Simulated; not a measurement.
SiC: stiffness from a series of strains

```yaml
crystal:
  lattice:
    - [3.07600, 0.00000, 0.00000]
    - [-1.53800, 2.66389, 0.00000]
    - [0.00000, 0.00000, 5.04800]
  atoms:
    - { symbol: Si, position: [0.33333, 0.66667, 0.00000] }
    - { symbol: Si, position: [0.66667, 0.33333, 0.50000] }
    - { symbol: C, position: [0.33333, 0.66667, 0.38500] }
    - { symbol: C, position: [0.66667, 0.33333, 0.88500] }
```

Atoms are numbered in the order listed.

The cell comes from COD entry 9008875, which wasn't checked; take it as a given geometry.

Theory: DFT, PBEsol, all-electron LAPW, scalar-relativistic.

Settings: a Γ-centred 15×15×8 k mesh, Fermi–Dirac smearing of 0.08 eV, basis error target 1 meV/atom, no spin polarisation.

The strain is applied along the Cartesian axes of the cell as listed (the other components stay zero). Fractional coordinates are held (clamped ions).

σ is the change of stress from the unstrained cell, whose pressure is 0.21 GPa (positive in compression); in σ tension is positive, so slopes are stress–strain coefficients at that pressure.

Only quantities that a quadratic follows smoothly over the whole series are listed; rougher ones are left out.

```csv
εxx = εyy,σzz (GPa),σxx (GPa)
-0.0300,-2.64,-23.28
-0.0200,-1.66,-14.75
-0.0100,-0.78,-7.01
0.0000,0.00,0.00
0.0100,0.70,6.33
0.0300,1.89,17.18
```

Task: Fit the series and read off the stiffness at zero strain.

Result: Least-squares fits y = p0 + p1 x + p2 x² to the rows give σzz (GPa): p1 = 75.3, p2 = -420; σxx (GPa): p1 = 673, p2 = -3400. So C13 + C23 = 75 GPa and C11 + C12 = 673 GPa, for these axes.

Task: One run, at εxx = εyy = 0.0200, is withheld. Predict its row.

Result: The fits give 1.34, 12.12; the run gave 1.33, 12.04.

Cost: 7 timed runs behind this (inputs of 4 atoms) took 37 to 89 s of wall time each (median 63 s), on one thread of various Arm Neoverse and Intel Xeon processors. Launch command: `dft run input.yaml --threads 1 --pin off --max-ram 6144MiB --backend cpu --events-out ev --progress --plain --runs-dir out`. The hosts were shared, so the times are rough. The program was a development build.
